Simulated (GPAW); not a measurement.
Runs of GPAW 26.7.0 on SbAs. It takes space group R3m (No. 160, trigonal). The conventional cell has a = 4.065 Å, b = 4.065 Å, c = 11.150 Å, α = 90.00°, β = 90.00°, γ = 120.00°. Around Sb (site symmetry 3m) lie 3 As at 2.73 Å. As (site symmetry 3m) is surrounded by 3 Sb at 2.73 Å. The cell is a database's computed one.

| task | level | potentials or basis | cell | smearing | optimizer | fmax | max steps | convergence | band path | gap on the mesh (eV) | pressure (GPa) | relaxed volume (Å³/atom) | largest force (eV/Å) |
| --- | --- | --- | --- | --- | --- | --- | --- | --- | --- | --- | --- | --- | --- |
| single point | PBE | GPAW PAW data sets (gpaw-data 1.2.1), pw | as given | gaussian 0.017 eV | - | - | - | - | - | none | 1.0 | - | 0.16 |
| single point | PBE | GPAW PAW data sets (gpaw-data 1.2.1), pw | as given | gaussian 0.022 eV | - | - | - | - | - | none | 1.0 | - | 0.16 |
| relaxation of cell and atoms | PBE+D4 | GPAW PAW data sets (gpaw-data 1.2.1), pw | relaxed | fermi-dirac 0.05 eV | LBFGS | 0.02 eV/Å | 40 | density=1e-05 forces=0.0001 | - | none | 0.0 | 24.92 | 0.01 |
| relaxation of cell and atoms | PBEsol+D4 | PAW data sets generated in the run's folder for this functional, pw | relaxed | fermi-dirac 0.05 eV | LBFGS | 0.05 eV/Å | 100 | density=1e-05 forces=0.0001 | - | none | 0.0 | 24.11 | 0.01 |
| band structure | revPBE | the program's PAW data sets (release 1.2.1) made for this functional, pw | as given | fermi-dirac 0.05 eV | - | - | - | - | GLB1,BZGX,QFP1Z,LP | - | (a) | - | 0.19 |
| single point | PBE | GPAW PAW data sets (gpaw-data 1.2.1), pw | as given | gaussian 0.014 eV | - | - | - | - | - | none | 1.0 | - | 0.16 |
| single point | PBE | GPAW PAW data sets (gpaw-data 1.2.1), pw | as given | gaussian 0.02 eV | - | - | - | - | - | none | 1.0 | - | 0.16 |
| single point | PBE | GPAW PAW data sets (gpaw-data 1.2.1), pw | as given | gaussian 0.021 eV | - | - | - | - | - | none | 1.0 | - | 0.16 |

Alike in all rows: no spin polarisation; k mesh 8 × 8 × 8; cutoff (eV) 600.

Task: Fill in the values left out.

Result: (a) 2.1.

Caveats: the real-space grid changes only in steps as the cell moves (some runs); pairwise dispersion overbinds metals, which lowers pressure and volume (some runs); spin-orbit coupling is left out, which moves the levels of the heavy elements (some runs).

A k mesh can miss the band edges, and the runs leave out spin-orbit coupling on As, Sb.

A gap of «none» marks a metal or a gap under the smearing width.

Wall times with 2 atoms in the input: PBE single point (5 runs), 33 to 34 s each; revPBE band structure, 70 s; PBE+D4 cell relaxation, 5.1 min; PBEsol+D4 cell relaxation, 5.3 min. They ran on one thread of Arm Neoverse V1 or Arm Neoverse V2. This isn't a like-for-like benchmark. The hosts were shared with other jobs, which can slow a run.
